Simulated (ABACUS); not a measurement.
Crystal: Sr2HN.

```
Sr N H
1.0
     1.90675    1.10086    6.30226
    -1.90675    1.10086    6.30226
     0.00000   -2.20172    6.30226
Sr N H
2 1 1
Cartesian
  0.0000 0.0000 4.5139
  0.0000 0.0000 14.3929
  0.0000 0.0000 9.4534
  0.0000 0.0000 0.0000
```

The cell comes from a database or a generator and needn't be the stable form of this composition.

| Quantity | Value |
| --- | --- |
| Program | ABACUS 3.10.1 |
| Task | single point |
| Functional | PBE |
| Potentials or basis | PseudoDojo NC SR 0.4.1 PBE standard |
| Cutoff | 1143 eV |
| Density cutoff | 4572 eV |
| Basis | plane waves |
| k mesh | 8 × 8 × 8 |
| Occupations | fermi-dirac, width 0.05 eV |
| Spin | no spin polarisation |

On this cell: pressure 0.3 GPa; largest force 0.012 eV/Å; band gap on the k mesh 1.82 eV, direct.

The same run follows on a disturbed copy (atoms moved at random, drawn with an rms of 0.05 Å):

```
Sr N H
1.0
     1.90675    1.10086    6.30226
    -1.90675    1.10086    6.30226
     0.00000   -2.20172    6.30226
Sr N H
2 1 1
Cartesian
  0.0152 -0.0508 4.4839
  0.0018 -0.0031 14.3802
  0.0030 -0.0422 9.4881
  -0.0414 0.0065 -0.0505
```

What does the disturbed cell give?

The energy moves by +4.9 meV/atom; pressure 0.6 GPa; largest force 0.451 eV/Å; band gap on the k mesh 1.82 eV, indirect (least direct gap 1.82 eV).

Forces on the atoms (eV/Å):
```
Sr  -0.041  0.073  0.291
Sr   0.010 -0.082  0.025
N   -0.002  0.044 -0.449
H    0.034 -0.035  0.132
```

Stress tensor (GPa, compression positive):
```
 0.49 -0.01 -0.12
-0.01  0.51  0.34
-0.12  0.34  0.90
```

A k mesh can miss the band edges.

Time and hardware: of two timed runs behind this (PBE single point; inputs of 4 atoms), the shorter took 1.7 min of wall time and the longer 7.2 min, on 4 MPI ranks of AMD EPYC 7R43 (Zen 3). Launch command: `OMP_NUM_THREADS=1 mpirun -np 4 abacus > log`. The hosts were shared with other jobs, which can slow a run.
